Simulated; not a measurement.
## YZn: frozen-core PAW against all-electron methods

```xyz
2
Lattice="3.5624 0.0000 0.0000 0.0000 3.5624 0.0000 0.0000 0.0000 3.5624" Properties=species:S:1:pos:R:3 pbc="T T T"
Y     0.0000    0.0000    0.0000
Zn    1.7812    1.7812    1.7812
```

Atom numbers follow the list: Y1, Zn2.

The cell is the one relaxed in the Materials Project (mp-2516), not relaxed further here; entries there can be hypothetical.

Spin polarisation is left out, and whether a magnetic state lies lower isn't shown here.

Levels of theory: DFT, PBEsol, PAW with the program's default frozen-core files, scalar-relativistic; DFT, PBEsol, all-electron LAPW, scalar-relativistic.

For PAW: a Γ-centred 10×10×10 k mesh, Fermi–Dirac smearing of 0.05 eV, cutoff 420 eV, no spin polarisation; the PAW files were made with PBE, and the program remakes their frozen cores for this functional. LAPW targets a basis error of 0.5 meV/atom. The runs share mesh, smearing and spin set-up. Plane-wave (PAW) pressures include the program's estimate of the Pulay term.

Stress and pressure are positive in compression.

Levels count from the Fermi level.

PAW results:

```csv
quantity,PAW
pressure (GPa),-2.15
highest filled level at Γ (eV),-0.043
lowest empty level at Γ (eV),4.298
highest filled level at R (eV),-0.470
lowest empty level at R (eV),5.204
```

Q: What does LAPW (all electrons) give for the same quantities?

A: 
```tsv
quantity	LAPW
pressure (GPa)	-2.16
highest filled level at Γ (eV)	-0.042
lowest empty level at Γ (eV)	4.299
highest filled level at R (eV)	-0.473
lowest empty level at R (eV)	5.204
```

Run times: of two timed runs behind this (inputs of 2 atoms), the shorter took 21 s of wall time and the longer 42 s, on one thread of Arm Neoverse N1. Launch command: `dft run input.yaml --threads 1 --pin off --max-ram 2048MiB --backend cpu --events-out ev --progress --plain --runs-dir out`. The hosts were shared with other jobs. The program was a development build.
